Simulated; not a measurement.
Input and command of a plane-wave DFT calculation:

```yaml
crystal:
  lattice:
    - [3.864, 0.0, 0.0]
    - [0.0, 3.864, 0.0]
    - [0.0, 0.0, 3.864]
  atoms:
    - { symbol: Fe, position: [0.0, 0.0, 0.0], spin: 3.6 }
    - { symbol: Pt, position: [0.0, 0.5, 0.5], spin: 0.42 }
    - { symbol: Pt, position: [0.5, 0.0, 0.5], spin: 0.42 }
    - { symbol: Pt, position: [0.5, 0.5, 0.0], spin: 0.42 }
basis:
  ecutwfc: 420
kpoints:
  mp_grid: { grid: [12, 12, 12] }
hamiltonian:
  xc: pbe
scf:
  occupations: { method: gaussian, width: 0.1 }
  mixing: { algorithm: msr1 }
  max_iter: 120
  lower_state_search: "off"
  initial_density: { chi_scale: 0, normalization: atom }
output:
  forces: true
  stress: true
  eigenvalues: true
  populations: true
magnetization:
  spin_polarized: true
```

```bash
dft run input.yaml --threads 1 --pin off --max-ram 2560MiB --backend cpu --events-out ev --progress --plain --runs-dir out
```

Processor: Intel(R) Xeon(R) Processor @ 2.70GHz, 1 thread, on a host shared with other jobs.

Problem. Estimate time, memory and problem size.

Solution. About 39 s on 1 thread of Intel(R) Xeon(R) Processor @ 2.70GHz (shared host), peak memory 0.57 GiB. It solves 45 bands at 84 k points (the mesh reduced by the symmetry that the task leaves, which can be less than the crystal's) with about 1141 plane waves, in 21 SCF iterations.
